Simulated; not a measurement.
This is a band-structure calculation with a plane-wave code on BaO (P6_3/mmc) from a database structure; the level of theory is PBE. Cell and atoms come from a relaxation with r2SCAN.

Input file:
```yaml
crystal:
  lattice:
    - [3.7867567961, 0.0, 0.0]
    - [-1.893378398, 3.2794275834, 0.0]
    - [0.0, 0.0, 6.6167311945]
  atoms:
    - { symbol: Ba, position: [0.3333333333, 0.6666666667, 0.25] }
    - { symbol: Ba, position: [0.6666666667, 0.3333333333, 0.75] }
    - { symbol: O, position: [0.0, 0.0, 0.5] }
    - { symbol: O, position: [0.0, 0.0, 0.0] }
kpoints:
  mp_grid: { grid: [12, 12, 4] }
  band_path:
    path:
      - [[0.0, 0.0, 0.0], [0.5, -9.140661793888e-18, 0.0], [0.3333333333333, 0.3333333333333, 0.0], [0.0, 0.0, 0.0], [0.0, 0.0, 0.5], [0.5, -9.140661793888e-18, 0.5], [0.3333333333333, 0.3333333333333, 0.5], [0.0, 0.0, 0.5]]
      - [[0.5, -9.140661793888e-18, 0.5], [0.5, -9.140661793888e-18, 0.0]]
      - [[0.3333333333333, 0.3333333333333, 0.5], [0.3333333333333, 0.3333333333333, 0.0]]
    npoints: 10
hamiltonian:
  xc: pbe
scf:
  occupations: { method: fermi_dirac, width: 0.02 }
  n_extra_bands: 5
output:
  forces: true
  stress: true
  eigenvalues: true
  write_density: true
  write_potential: true
  elf: true
  volumetric_format: npy
```

Command: `dft run input.yaml --threads 2 --pin off --max-ram 2211MiB --backend cpu --events-out ev --progress --plain --runs-dir out`. Wall time 4.1 s on 2 threads of Arm Neoverse V2 (shared host); peak host memory 0.39 GiB.

The output, standing remarks left out:
```
scf.n_extra_bands = 5 over 16 filled bands (N_el = 32.0): the run solves 21 bands
Pseudopotential: Ba, paw, valence charge 10, recommended cutoff 420 eV (normal)
Pseudopotential: O, paw, valence charge 6, recommended cutoff 420 eV (normal)
Functional definition: PBE
Crystal: 4 atoms, lattice volume = 82.169 Å³
Basis set: ecut = 420 eV, 1607 PW (Γ)
Symmetry: 24 space group operations
Space group: P63/mmc (ITA 194)
k-points: 57 of 576
NSCF: frozen V_eff on 93 k-points
SCF converged after 6 iterations
Free energy (F): -13038.997118 eV
Fermi energy:    10.265855 eV
--- Stress (GPa, compression-positive) ---
        1.295403       0.000000       0.000000
        0.000000       1.295403       0.000000
        0.000000       0.000000       1.056958
  P = ⅓ Tr σ = 1.2159 GPa (12.159 kbar)
```

Levels along the path, in eV from the valence top (v1 is the last filled band, c1 the first empty one):

| point | distance (1/Å) | v1 | c1 |
| --- | --- | --- | --- |
| Γ | 0.00 | 0.00 | 3.31 |
| · | 0.48 | -0.19 | 2.98 |
| M | 0.96 | -0.03 | 2.53 |
| · | 1.23 | -0.31 | 3.14 |
| K | 1.51 | -0.70 | 4.26 |
| · | 2.06 | -0.34 | 3.21 |
| Γ | 2.62 | 0.00 | 3.31 |
| · | 2.85 | -0.43 | 3.75 |
| A | 3.09 | -0.95 | 4.09 |
| · | 3.57 | -0.77 | 3.85 |
| L | 4.05 | -0.83 | 3.81 |
| · | 4.33 | -0.28 | 4.13 |
| H | 4.60 | -0.04 | 4.75 |
| · | 5.16 | -0.55 | 3.85 |
| A | 5.71 | -0.95 | 4.09 |
| L | 5.71 | -0.83 | 3.81 |
| · | 5.90 | -0.48 | 3.10 |
| · | 6.14 | -0.04 | 2.55 |
| M | 6.18 | -0.03 | 2.53 |
| H | 6.18 | -0.04 | 4.75 |
| · | 6.33 | -0.13 | 4.59 |
| · | 6.56 | -0.61 | 4.29 |
| K | 6.66 | -0.70 | 4.26 |

Planar averages along the third cell vector, from rho_z.tsv and v_z.tsv (valence density with its augmentation; electrostatic potential energy of an electron, of which only differences have a meaning):
```
z (Å)  ρ (e/Å³)  v_es (eV)
 0.00     0.596       7.71
 0.15     0.559       7.91
 0.44     0.356       8.81
 0.59     0.287       8.85
 0.88     0.303       5.89
 1.03     0.347       3.79
 1.32     0.401       0.35
 1.47     0.406      -0.68
 1.62     0.407      -1.14
 1.91     0.405      -0.23
 2.06     0.394       1.05
 2.35     0.324       4.82
 2.50     0.285       6.94
 2.65     0.274       8.53
 2.94     0.407       8.62
 3.09     0.516       8.13
 3.38     0.586       7.76
 3.53     0.516       8.13
 3.82     0.314       8.91
 3.97     0.274       8.53
 4.12     0.285       6.94
 4.41     0.367       2.80
 4.56     0.394       1.05
 4.85     0.407      -0.99
 5.00     0.407      -1.14
 5.15     0.406      -0.68
 5.44     0.383       1.87
 5.59     0.347       3.79
 5.88     0.274       7.87
 6.03     0.287       8.85
 6.32     0.463       8.38
 6.47     0.559       7.91
```

PBE gives an indirect gap of 2.53 eV, from Γ to M; the least direct gap is 2.56 eV at M. At this geometry PBE finds +1.22 GPa, compression counted positive: its own equilibrium volume is larger.

(Simulation; spin polarisation is off.)

The runs are scalar-relativistic, without spin-orbit coupling.
